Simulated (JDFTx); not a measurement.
**HfPd under changes of volume**

One of the cells (18.060 Å³/atom); the others are scaled copies at fixed shape and fractional positions:

```
Hf Pd
1.0
     3.30558    0.00000    0.00000
     0.00000    3.30558    0.00000
     0.00000    0.00000    3.30558
Hf Pd
1 1
Direct
  0.00000 0.00000 0.00000
  0.50000 0.50000 0.50000
```

The cell comes from a database or a generator and needn't be the stable form of this composition.

```yaml
Program: JDFTx 1.7.0 (patched build)
Functional: PBEsol
Potentials_or_basis: PseudoDojo-SR-PBEsol-0.4.1-standard with smoothed tails
Cutoff: 1116 eV
Density_cutoff: 8925 eV
k_mesh: 8 × 8 × 8
Occupations: fermi-dirac, width 0.05 eV
Spin: no spin polarisation
```

```csv
volume (Å³/atom),energy over the lowest point (meV/atom),pressure (GPa)
16.976,20.19,8.4
17.337,5.72,4.3
17.699,0.00,0.6
18.060,2.13,-2.6
18.421,11.31,-5.6
18.782,26.82,-8.3
19.143,?,?
```

Question: What does the run at 19.143 Å³/atom give?

Answer: Energy over the lowest point 48.01 meV/atom; pressure -10.6 GPa.

Worked out: A Birch-Murnaghan fit of order 3 (a polynomial in V^(-2/3)) to the other rows has its minimum at 17.78 Å³/atom with B0 = V·E''(V) = 167 GPa and B' = 4.3. It gives 48.01 meV/atom at 19.143 Å³/atom, against the run's 48.01, and -dE/dV = -10.6 GPa, against -10.6.

Energies are extrapolated to zero smearing.

Caveats: this set's palladium file may shift the pressure by some GPa.

Time and hardware: 7 timed runs behind this (PBEsol equation of state; inputs of 2 atoms) took 64 to 87 s of wall time each (median 83 s), on one thread of Intel Xeon Platinum 8488C (Sapphire Rapids). Launch command: `jdftx -c 1 -i HfPd.in -o HfPd.out`. The hosts were shared with other jobs, which can slow a run.
